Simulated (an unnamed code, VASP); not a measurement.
Given: the input of a run of VASP 6.6.1 on NaH.

The input POSCAR:

```
NaH
1.0
    0.0000000000      2.4400000000      2.4400000000
    2.4400000000      0.0000000000      2.4400000000
    2.4400000000      2.4400000000      0.0000000000
Na H
1 1
Direct
    0.0000000000      0.0000000000      0.0000000000
    0.5000000000      0.5000000000      0.5000000000
```

INCAR.step1

```
  PREC = Accurate
  ENCUT = 600
  EDIFF = 1E-5
  ISMEAR = 0
  SIGMA = 0.01
  LREAL = False
  LASPH = True
  NELM = 80
  ALGO = Normal
  LWAVE = True
  LCHARG = False
  GGA = PE
```

File INCAR.step2:

```
  PREC = Accurate
  ENCUT = 600
  EDIFF = 1E-6
  ISMEAR = 0
  SIGMA = 0.01
  LREAL = False
  LASPH = True
  NELM = 80
  ALGO = Normal
  ISIF = 3
  LWAVE = False
  LCHARG = False
  GGA = PE
  LHFCALC = True
  AEXX = 1.0
  ALDAC = 0.0
  AGGAC = 0.0
  PRECFOCK = Fast
  HFRCUT = -1
  IVDW = 12
  IBRION = 2
  NSW = 60
  EDIFFG = -0.005
  ISTART = 1
```

The input KPOINTS:

```
regular mesh
0
Gamma
  5 5 5
```

Potentials or basis: VASP PAW PBE potentials, release 54 (Na_pv, H).

Command:

```console
$ cat potpaw_PBE.54/Na_pv/POTCAR potpaw_PBE.54/H/POTCAR > POTCAR
$ cp INCAR.step1 INCAR
$ mpirun -np 1 vasp_std > vasp.out
$ cp INCAR.step2 INCAR
$ mpirun -np 1 vasp_std > vasp.out
```

Task: Translate it to the unnamed code. Potentials there: unnamed-code PAW.

Result: As run (the cutoff follows the program's own potentials):

input.yaml

```yaml
crystal:
  lattice:
    - [0.0, 2.44, 2.44]
    - [2.44, 0.0, 2.44]
    - [2.44, 2.44, 0.0]
  atoms:
    - { symbol: Na, position: [0.0, 0.0, 0.0] }
    - { symbol: H, position: [0.5, 0.5, 0.5] }
hamiltonian:
  xc: hf
  pseudopotentials: { kind: paw }
  dispersion: d3bj
kpoints:
  mp_grid: { grid: [5, 5, 5] }
scf:
  occupations: { method: gaussian, width: 0.01 }
output:
  forces: true
  stress: true
relax:
  f_tol: 0.01
  max_steps: 40
  cell: { stress_tol: 0.05 }
```

Potentials or basis: unnamed-code PAW.

The run is started by

```console
$ dft run input.yaml --threads 2 --pin off --max-ram 5632MiB --backend cpu --events-out ev --progress --plain --runs-dir out
```

Both were run:

|  | VASP | unnamed code | unnamed code less VASP |
| --- | --- | --- | --- |
| gap on the k mesh at the Fermi level, each at its own relaxed structure (eV) | 13.71 | 13.77 | +0.055 |
| relaxed volume (Å³/atom) | 11.00 | 10.90 | -0.100 |
| relaxed cell length with the largest relative difference (Å) | 3.145 | 3.135 | -0.0095 |
| energy change over the relaxation (meV/atom) | -99 | -104 | -4.7 |

The two sets of potentials don't hold the same shells in valence.

Caveats: the k mesh is coarse (spacing up to 0.45 Å⁻¹), so the values aren't converged, least of all with exact exchange; the volume moved by over 15 %; the PAW data sets were made with another functional, which shifts forces and pressure a little (VASP); an odd mesh through Γ misses points on the zone boundary, where band edges often lie (VASP); the volume moved by -24 % from the deposited cell, more than functionals usually miss (VASP); odd divisions of the mesh miss points on the zone boundary, where band edges often lie, so the gap on the mesh can be too wide (unnamed code); the plane-wave basis is chosen anew once the cell has moved, so the energies of steps on either side of that aren't comparable (unnamed code).

How long it took:

|  | VASP | unnamed code |
| --- | --- | --- |
| wall time | not given | 20 s |
| run on | 1 core | 2 threads |
| processor | Intel Xeon 6975P-C (Granite Rapids) | Arm Neoverse V2 |
| launch command | `mpirun -np 1 vasp_std > vasp.out` | `dft run input.yaml --threads 2 --pin off --max-ram 5632MiB --backend cpu --events-out ev --progress --plain --runs-dir out` |

Each time is that of a single run on a host shared with other jobs, which can slow it. The unnamed code's time covers its whole relaxation, of 6 steps. The unnamed code was a development build.
